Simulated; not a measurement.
**CaCl2: the band gap up the ladder of functionals**

An exercise on one series of results from a longer session: the logs are not shown, and one member is left open.

Program: an electronic-structure code. PAW datasets, plane waves. Spin-unpolarised throughout; all numbers are computed.

### The structure to begin with

The cell was relaxed beforehand with r2SCAN.

The symmetry is P4_2/mnm (No. 136, tetragonal); a = 6.405 Å, c = 4.164 Å in the conventional setting, 28.48 Å³ an atom. Near Ca stand 6 Cl at 2.74 Å; near Cl stand 3 Ca at 2.74 Å.

The structure in full:

```
Ca Cl
1.0
     6.40524    0.00000    0.00000
     0.00000    6.40524    0.00000
     0.00000    0.00000    4.16439
Ca Cl
2 4
Direct
  0.50000 0.50000 0.50000
  0.00000 0.00000 0.00000
  0.69708 0.69708 0.00000
  0.80292 0.19708 0.50000
  0.30292 0.30292 0.00000
  0.19708 0.80292 0.50000
```

Set-up of the first run:

The input, input.yaml:

```yaml
crystal:
  lattice:
    - [6.4052387947, 0.0, 0.0]
    - [0.0, 6.4052387947, 0.0]
    - [0.0, 0.0, 4.1643903602]
  atoms:
    - { symbol: Ca, position: [0.5, 0.5, 0.5] }
    - { symbol: Ca, position: [0.0, 0.0, 0.0] }
    - { symbol: Cl, position: [0.6970785889, 0.6970785889, 0.0] }
    - { symbol: Cl, position: [0.8029214111, 0.1970785889, 0.5] }
    - { symbol: Cl, position: [0.3029214111, 0.3029214111, 0.0] }
    - { symbol: Cl, position: [0.1970785889, 0.8029214111, 0.5] }
kpoints:
  mp_grid: { grid: [4, 4, 6] }
  band_path:
    path:
      - [[0.0, 0.0, 0.0], [-3.74901977341e-51, 0.5, -1.340064857748e-35], [0.5, 0.5, -4.303450174484e-35], [0.0, 0.0, 0.0], [-1.421598934561e-51, 8.662034904148e-52, 0.5], [-8.227738379885e-51, 0.5, 0.5], [0.5, 0.5, 0.5], [-1.421598934561e-51, 8.662034904148e-52, 0.5]]
      - [[-3.74901977341e-51, 0.5, -1.340064857748e-35], [-8.227738379885e-51, 0.5, 0.5]]
      - [[0.5, 0.5, -4.303450174484e-35], [0.5, 0.5, 0.5]]
    npoints: 10
hamiltonian:
  xc: pbe
scf:
  occupations: { method: fermi_dirac, width: 0.02 }
  n_extra_bands: 5
output:
  forces: true
  stress: true
  eigenvalues: true
```

Launch:

```
dft run input.yaml --threads 2 --pin off --max-ram 29491MiB --backend cpu --events-out ev --progress --plain --runs-dir out
```

Among the steps run: Band structure with PBE; r2SCAN; Single point with HSE06; PBE0; LDA; Single point with DDH-PBE0; Single point with LC-ωPBE.

One table of the session follows, with a row left open; its other results are not shown here.

```
   level  gap (eV)
     PBE      5.33
  r2SCAN      5.92
   HSE06      6.90
    PBE0      7.64
     LDA         ?
DDH-PBE0      8.58
 LC-ωPBE     12.35
```

**Question.** Estimate the row for LDA.

**Answer.** gap (eV): 5.04. In the column «gap (eV)» it is the lowest.

Meshes: PBE 4×4×6, r2SCAN 4×4×6, HSE06 2×2×4, PBE0 2×2×4, LDA 4×4×6, DDH-PBE0 2×2×4, LC-ωPBE 2×2×4.

PBE reaches 77 % of the HSE06 value, and r2SCAN 86 %. PBE0 lies 0.74 eV above HSE06, which differs from it by screening the long-range exchange.

To keep in mind: Warnings in the runs' records: stress scf threshold loose, stress exchange threshold loose.

Time and hardware: 7 timed runs behind this (inputs of 6 atoms) took 4.9 s to 1.8 min of wall time each (median 56 s), on 2 threads of AMD EPYC 7R13 (Zen 3), plus one NVIDIA H100 GPU for 4 of the runs. Among them: LDA single point, 4.9 s on 2 threads; r2SCAN single point, 8.2 s on 2 threads; PBE band structure, 10 s on 2 threads; LC-wPBE single point, 56 s on one NVIDIA H100 GPU, with 2 threads; PBE0 single point, 60 s on one NVIDIA H100 GPU, with 2 threads; HSE06 single point, 1.8 min on one NVIDIA H100 GPU, with 2 threads. The times give a sense of scale, and aren't a controlled comparison. The hosts were shared, and the program was a development build.
